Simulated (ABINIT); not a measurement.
TiClO:

```xyz
6
Lattice="3.3800 0.0000 0.0000 0.0000 3.7900 0.0000 0.0000 0.0000 8.0300" Properties=species:S:1:pos:R:3 pbc="T T T"
Ti    1.6900    0.0000    7.0503
Ti    0.0000    1.8950    0.9797
Cl    0.0000    0.0000    5.4604
Cl    1.6900    1.8950    2.5696
O     0.0000    0.0000    0.5220
O     1.6900    1.8950    7.5080
```

Base run:

| Item | Value |
| --- | --- |
| Program | ABINIT 10.8.3 (patched build) |
| Functional | LDA |
| Potentials or basis | JTH PAW LDA v2.0 |
| Cutoff | 680 eV |
| k mesh | 6 × 6 × 3 |
| Occupations | fermi-dirac, width 0.05 eV |
| Spin | no spin polarisation |

Its results: band gap on the k mesh none (metal or under the smearing width); pressure -5.3 GPa; largest force 1.913 eV/Å.

Question: The run is repeated on the same cell with these changes: k mesh from 6 × 6 × 3 to 3 × 3 × 2. What comes out?

Answer: Band gap on the k mesh none (metal or under the smearing width); pressure -5.8 GPa; largest force 2.036 eV/Å.

Caveats: some runs use coarse meshes; the cell's inner coordinates are idealised or old, which leaves forces on the atoms; semilocal functionals often make such compounds metallic where correlation or magnetic order opens a gap, which also shifts bond lengths.

Not every run made on this cell is shown here.

Cost: of two timed runs behind this (LDA single point; inputs of 6 atoms), the shorter took 54 s of wall time and the longer 4.1 min, on one thread of Arm Neoverse V1. Launch command: `abinit run.abi > log 2>&1`. The hosts were shared with other jobs.
